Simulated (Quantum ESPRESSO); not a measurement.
## BaO under changes of volume

One of the cells (20.797 Å³/atom); the others are scaled copies at fixed shape and fractional positions:

```xyz
2
Lattice="0.0000 2.7500 2.7500 2.7500 0.0000 2.7500 2.7500 2.7500 0.0000" Properties=species:S:1:pos:R:3 pbc="T T T"
Ba    0.0000    0.0000    0.0000
O     2.7500    2.7500    2.7500
```

| Property | Result |
| --- | --- |
| Program | Quantum ESPRESSO 7.5 |
| Functional | rev-vdW-DF2 |
| Potentials or basis | PseudoDojo 0.4.1 SR PBE standard |
| Cutoff | 1143 eV |
| Density cutoff | 4572 eV |
| k mesh | 8 × 8 × 8 |
| Occupations | fermi-dirac, width 0.05 eV |
| Spin | no spin polarisation |

```tsv
volume (Å³/atom)	energy over the lowest point (meV/atom)	pressure (GPa)	gap on the mesh (eV)
19.549	42.09	8.1	1.62
19.965	23.99	5.9	1.71
20.381	?	?	?
20.797	3.49	2.1	1.87
21.213	0.00	0.6	1.94
21.629	0.41	-0.9	2.00
22.045	4.31	-2.1	2.06
```

Q: What does the run at 20.381 Å³/atom give?

A: Energy over the lowest point 11.31 meV/atom; pressure 3.9 GPa; gap on the mesh 1.79 eV.

Worked out: A Birch-Murnaghan fit of order 3 (a polynomial in V^(-2/3)) to the other rows has its minimum at 21.37 Å³/atom with B0 = V·E''(V) = 74 GPa and B' = 4.6. It gives 11.31 meV/atom at 20.381 Å³/atom, against the run's 11.31, and -dE/dV = 3.9 GPa, against 3.9. A parabola through the other rows of the gap, of slope 3.9 eV per unit of ln V (its deformation potential) there, gives 1.79 eV, against the run's 1.79.

Energies are extrapolated to zero smearing.

Caveats: the potentials were made for another functional, which shifts forces and pressure; this release of the barium file is off; spin-orbit coupling is left out, which moves the levels of the heavy elements.

A mesh can miss the band edges.

Run times: 7 timed runs behind this (rev-vdW-DF2 single point; inputs of 2 atoms) took 79 to 82 s of wall time each (median 80 s), on one thread of Arm Neoverse V2. Launch command: `OMP_NUM_THREADS=1 pw.x -in pw.in > pw.out`. The hosts were shared with other jobs, which can slow a run.
